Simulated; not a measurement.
A (001) slab of MoP (P-6m2 (No. 187)), 7 planes, outer planes Mo (top) and Mo (bottom), with 7 atoms (Mo4P3) in a surface cell of A = 9.097 Å², as cut from the bulk:

```
CELL_PARAMETERS angstrom
3.24104 0.00000 0.00000
-1.62052 2.80683 0.00000
0.00000 0.00000 24.58568
ATOMIC_POSITIONS crystal
Mo 0.00000 0.00000 0.30506
P 0.33333 0.66667 0.37004
Mo 0.00000 0.00000 0.43502
P 0.33333 0.66667 0.50000
Mo 0.00000 0.00000 0.56498
P 0.33333 0.66667 0.62996
Mo 0.00000 0.00000 0.69494
```

These are results of an electronic-structure code, DFT PBE, scalar-relativistic, plane waves, PAW, not measurements. Plane waves to 420 eV, a k mesh through Γ of 12×12×1 on the computed 7-atom cell and Gaussian smearing (0.10 eV); no spin polarisation. The cell repeats along c with a dipole correction in the vacuum.

The relaxed slab holds 3 formula units of MoP and 1 further Mo. Against those formula units in the bulk and the further Mo in its standard state it lies 3.610 eV higher. The formation energy of MoP from the standard states is -1.367 eV a formula unit (uncorrected, no zero-point or thermal terms).

Q: Over what range can the chemical potential of Mo vary, and what is the surface energy at both ends?

A: In contact with the bulk, μ(Mo) + μ(P) is fixed. With Δμ counted from the standard states, Δμ(Mo) ≤ 0 keeps elemental Mo from forming, and Δμ(P) ≤ 0 requires Δμ(Mo) ≥ ΔH = -1.367 eV. Other compounds of Mo and P can narrow this range. Then γ, the mean of both faces, = [3.610 eV − 1.00·Δμ(Mo)]/(2A). At the Mo-rich end (Δμ = 0): 3.610/(2 × 9.097) × 16.02 = 3.18 J/m². At the Mo-poor end: (3.610 + 1.367)/(2 × 9.097) × 16.02 = 4.38 J/m².

Q: How does its energy depend on growth conditions?

A: It carries an excess of Mo, so its energy falls by 0.88 J/m² for each eV that μ(Mo) rises: Mo-rich conditions lower it; whether it appears depends on the other terminations.

The Mo-terminated surface is costly over the whole allowed range, from 3.18 J/m² at the Mo-rich end to 4.38 J/m² at the Mo-poor end. The likely reason is the bonding lost at the cut. In the bulk, Mo sits in a trigonal prism of P, and termination removes the P triangle on one side, breaking strong Mo 4d–P 3p bonds and leaving metal d states undersaturated. Metallic Mo–Mo interactions within the outer plane can compensate for this only in part.

The dependence on chemical potential has a different origin: it follows from the excess Mo shared between the two faces, not from a change in bonding, since the same structure is evaluated throughout. The horizontal mirror plane through the central P layer makes the two faces equivalent, so the mean is also the energy of each individual face, which would not hold for a slab with one Mo and one P termination. A single slab thickness doesn't show how far the two faces still interact through the film.

Timing: 6 of the runs behind this took 3.3 to 59 s of wall time each (median 13 s), on one thread of Arm Neoverse V2 (where recorded). For example: PBE single point (2 runs, 2 to 7 atoms), 3.3 to 20 s each; PBE cell relaxation (2 atoms), 40 s; PBE relaxation (7 atoms), 59 s. Launch command of the longest: `dft run input.yaml --threads 1 --pin off --max-ram 2560MiB --backend cpu --events-out ev --progress --plain --runs-dir out`. This isn't a like-for-like benchmark. Some hosts were shared with other jobs. The program was a development build.
